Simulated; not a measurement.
# Band structure of GaNi

```yaml
crystal:
  lattice:
    - [2.88600, 0.00000, 0.00000]
    - [0.00000, 2.88600, 0.00000]
    - [0.00000, 0.00000, 2.88600]
  atoms:
    - { symbol: Ga, position: [0.00000, 0.00000, 0.00000] }
    - { symbol: Ni, position: [0.50000, 0.50000, 0.50000] }
```

Atom numbers follow the list: Ga1, Ni2.

The cell comes from COD entry 1523760, which wasn't checked; take it as a given geometry.

All numbers below come from DFT, PBE, all-electron LAPW, Dirac equation with spin-orbit coupling.

Sampling and basis: a Γ-centred 11×11×11 k mesh, Fermi–Dirac smearing of 0.05 eV, basis error target 1 meV/atom, spin-polarised from start moments Ni2 1.5 μB, magnetisation along z, ending with a spin moment of 0.00 μB in the cell.

Points in fractions of the reciprocal vectors of this cell: Γ (0, 0, 0), X (0, 0.5, 0), M (0.5, 0.5, 0), R (0.5, 0.5, 0.5). The path joins them by straight lines in the order Γ–X–M–Γ–R–X–R–M; legs that retrace an earlier one aren't tabulated. Energies are in eV from the Fermi level.

Problem. Is there a gap?

Solution. none: bands cross the Fermi level, a metal.

Problem. List the levels between -20 and 4 eV at the symmetry points.

Solution. 
Γ: -15.40 (×4), -14.89 (×4), -14.74 (×2), -12.21 (×2), -2.90 (×4), -1.43 (×4), -1.29 (×2)
X: -15.37 (×2), -15.30 (×2), -14.91 (×2), -14.84 (×2), -14.78 (×2), -8.08 (×2), -7.08 (×2), -2.71 (×2), -2.29 (×2), -2.18 (×2), -1.37 (×2), -0.60 (×2)
M: -15.38 (×2), -15.35 (×2), -14.91 (×2), -14.90 (×2), -14.68 (×2), -6.08 (×2), -3.33 (×2), -3.29 (×2), -2.85 (×2), -1.83 (×2), -1.76 (×2), -0.93 (×2), 1.50 (×2), 2.33 (×2)
R: -15.36 (×4), -15.01 (×2), -14.68 (×4), -4.26 (×6), -0.90 (×4), 0.55 (×2), 3.38 (×2), 3.51 (×4)

Timing: the run behind this (2 atoms in its input) took 8.7 min on one thread (processor not recorded). The program was a development build.
